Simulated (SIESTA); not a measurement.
Crystal: GeSe.

```xyz
8
Lattice="10.7900 0.0000 0.0000 0.0000 3.8200 0.0000 0.0000 0.0000 4.3800" Properties=species:S:1:pos:R:3 pbc="T T T"
Se    1.5969    0.9550    2.2031
Se    6.9919    0.9550    4.3669
Se    3.7981    2.8650    0.0131
Se    9.1931    2.8650    2.1769
Ge    9.4844    0.9550    0.4643
Ge    4.0894    0.9550    1.7257
Ge    6.7006    2.8650    2.6543
Ge    1.3056    2.8650    3.9157
```

Base run:

| Item | Value |
| --- | --- |
| Program | SIESTA 5.4.2 |
| Functional | PBE |
| Potentials or basis | PseudoDojo 0.4 standard (PBE files) |
| Basis | TZP (energy shift 0.01 Ry) |
| Grid cutoff | 800 Ry |
| Energy shift | 0.01 Ry |
| k mesh | 3 × 7 × 6 |
| Occupations | fermi-dirac, width 0.05 eV |
| Spin | no spin polarisation |

Its results: band gap on the k mesh 0.74 eV, indirect (least direct gap 0.82 eV); pressure 6.0 GPa; largest force 0.945 eV/Å.

The run is repeated on the same cell with these changes: basis from TZP (energy shift 0.01 Ry) to DZ (energy shift 0.003 Ry; two zetas on semicore shells); energy shift from 0.01 Ry to 0.003 Ry. What comes out?

Band gap on the k mesh 0.69 eV, direct; pressure 6.3 GPa; largest force 1.052 eV/Å.

Caveats: the basis of atomic orbitals isn't converged, which shifts pressures, moduli and gaps; semicore shells carry a single zeta, which can move pressures by several GPa and volumes by a few percent (some runs); the basis has no polarisation orbitals (some runs); forces of over 1 eV/Å show positions far from the minimum, so gaps and moduli don't describe the material at rest (some runs).

Time and hardware: of two timed runs behind this (PBE band structure; inputs of 8 atoms), the shorter took 63 s of wall time and the longer 1.8 min, on one thread of Intel Xeon 6975P-C (Granite Rapids). Launch command of the longer: `siesta GeSe.fdf > GeSe.out 2>&1`. The hosts were shared, so the times are rough.
